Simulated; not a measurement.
# Equilibrium volume of WC by functional

```
CELL_PARAMETERS angstrom
2.90050 0.00000 0.00000
-1.45025 2.51191 0.00000
0.00000 0.00000 2.82900
ATOMIC_POSITIONS crystal
W 0.00000 0.00000 0.00000
C 0.66667 0.33333 0.50000
```

The geometry is COD entry 2102244, unchecked; take it as a test cell.

Spin–orbit coupling is left out, though it moves levels of the heavy atoms by tenths of an eV or more.

All-electron LAPW, scalar-relativistic.

Numerical set-up: a Γ-centred 13×13×12 k mesh, Fermi–Dirac smearing of 0.05 eV, basis error target 1 meV/atom, no spin polarisation.

With PBE, a Birch–Murnaghan fit over five volumes gives V0 = 10.53 Å³/atom, B0 = 383.9 GPa and B0′ = 4.21. At the listed cell (10.31 Å³/atom) the functionals give these pressures:

```tsv
functional	P (GPa)
PBE	8.47
LDA	-7.22
PBEsol	-0.77
r²SCAN	4.34
```

(1) Taking the stiffness at this cell, B = B0 + B0′P = 419.6 GPa, to hold for all functionals, estimate each one's zero-pressure volume for this shape.

(2) A second LDA run at V/V(cell) = 1.04 gives -21.4 GPa. Use both LDA points to improve its estimate.

(3) A second r²SCAN run at V/V(cell) = 1.04 gives -10.87 GPa. Use both r²SCAN points to improve its estimate.

Answers

(1) Murnaghan's form from the cell, V0 = V (1 − B0′P/B)^(−1/B0′), gives LDA 10.14, PBEsol 10.29, r²SCAN 10.42 Å³/atom, against 10.53 for PBE; in length, LDA -1.2 %, PBEsol -0.8 %, r²SCAN -0.4 % from PBE. Each functional's own stiffness differs, by 20 to 30 % at times, and the shifts of volume are uncertain by as much.

(2) The mean modulus over that step is −ΔP/Δln V = 360 GPa. A Murnaghan curve with the same B0′ through both points has B0 = 421 GPa and V0 = 10.12 Å³/atom, which confirms the first estimate of 10.14.

(3) The mean modulus over that step is −ΔP/Δln V = 388 GPa. A Murnaghan curve with the same B0′ through both points has B0 = 402 GPa and V0 = 10.42 Å³/atom, which confirms the first estimate of 10.42.

Time and hardware: 17 timed runs behind this (inputs of 2 atoms) needed 30 to 66 s of wall time each (median 53 s), on one thread of various Arm Neoverse and Intel Xeon processors. Launch command of the longest: `dft run input.yaml --threads 1 --pin off --max-ram 2048MiB --backend cpu --events-out ev --progress --plain --runs-dir out`. The hosts were shared, so the times are rough. The program was a development build.
